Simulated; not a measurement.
# What DFT gives for GaPO₄

```
O Ga P
1.0
     3.50845    3.49580    0.00000
     3.50845   -3.49580    0.00000
     0.00000    0.00000   -6.90624
O Ga P
8 2 2
Direct
  0.22800 0.17600 0.81300
  0.77200 0.82400 0.31300
  0.17600 0.22800 0.18700
  0.82400 0.77200 0.68700
  0.61200 0.27000 0.03100
  0.38800 0.73000 0.53100
  0.27000 0.61200 0.96900
  0.73000 0.38800 0.46900
  0.18600 0.81400 0.75000
  0.81400 0.18600 0.25000
  0.31600 0.31600 0.00000
  0.68400 0.68400 0.50000
```

The numbers come from plane-wave PAW DFT: r2SCAN, no spin polarisation, 500 eV, 5×5×4 Γ-centred k points, fermi-dirac occupations (width 0.1 eV). Nothing was relaxed.

**Formation energy.** -2.28 eV an atom against the elements' usual phases (free molecules for gases, crystals otherwise, with no correction for O₂ or N₂), so it is bound against them; other compounds may still compete. Relaxing would lower it.
**Band edges.** Within 0.7 eV of the edges, the states project mainly on O p (97 %) below the gap and on Ga s (47 %), O s (18 %) and O p (14 %) above it.
**Charges.** Bader charges in e: Ga +2.05, P +3.94, O -1.50. In the mean P gives up most and O takes most.
**Electronic structure.** The gap is 5.10 eV, direct at the points sampled.
**Forces.** The largest is on O5 (and as large on other atoms): 2.72 eV/Å, components (1.23, 2.25, -0.91). It makes 166° with the line to a nearest neighbour, P11 at 1.50 Å, pointing away from it.
**Stress.** The pressure is 1.2 GPa (compression positive), so with the atoms held at these fractions the cell would first expand; the forces are large, so a full relaxation may end otherwise. The principal stresses -3.0, 2.2, 4.4 GPa differ, so its shape would change too.

Origin: a database entry at a rescaled volume. Caveats: forces this large suggest misplaced atoms in the database entry; atoms or cell far from equilibrium.

Time and hardware: the run behind this (12 atoms in its input) took 4.3 min of wall time on one thread (processor not recorded). The program was a development build.
